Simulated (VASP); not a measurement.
Set up this calculation in VASP 6.6.1, as the native input.

- Task: single point
- Functional: PBE
- Potentials or basis: VASP PAW PBE potentials, release 64 (Cs_sv, H)
- Cutoff: 520 eV
- k mesh: 7 × 7 × 7
- Occupations: fermi-dirac, width 0.1 eV
- Spin: no spin polarisation
- Dipole correction: no
- Further INCAR settings: ALGO = Normal; EDIFF = 1e-06; NBANDS = 12

The structure of CsH lies in POSCAR:

```
CsH
1.0
    0.0000000000      3.2353030000      3.2353030000
    3.2353030000      0.0000000000      3.2353030000
    3.2353030000      3.2353030000      0.0000000000
Cs H
1 1
Direct
    0.0000000000      0.0000000000      0.0000000000
    0.5000000000      0.5000000000      0.5000000000
```

The input as run:

INCAR

```
SYSTEM = CsH
ALGO = Normal ; EDIFF = 1E-6
ENCUT = 520 ; GGA = PE
ISIF = 2 ; ISMEAR = -1
LASPH = .True. ; LCHARG = .False.
LREAL = .False. ; LWAVE = .False.
NBANDS = 12 ; NELM = 80
PREC = Accurate ; SIGMA = 0.1
```

KPOINTS

```
k-points
0
Gamma
  7 7 7
  0 0 0
```

Potentials or basis: VASP PAW PBE potentials, release 64 (Cs_sv, H).

Run with:

```bash
$ cat potpaw_PBE.64/Cs_sv/POTCAR potpaw_PBE.64/H/POTCAR > POTCAR
$ mpirun -np 1 vasp_std > vasp.out
```

Results of the run:

- Pressure: -0.1 GPa
- Band gap on the k mesh: 2.60 eV, direct

Caveat: spin-orbit coupling is left out, which moves the levels of the heavy elements; an odd mesh through Γ misses points on the zone boundary, where band edges often lie.

Run time: 37 s on 1 thread of Intel(R) Xeon(R) Platinum 8375C CPU @ 2.90GHz (Ice Lake), on a shared host, peak memory 0.2 GiB.
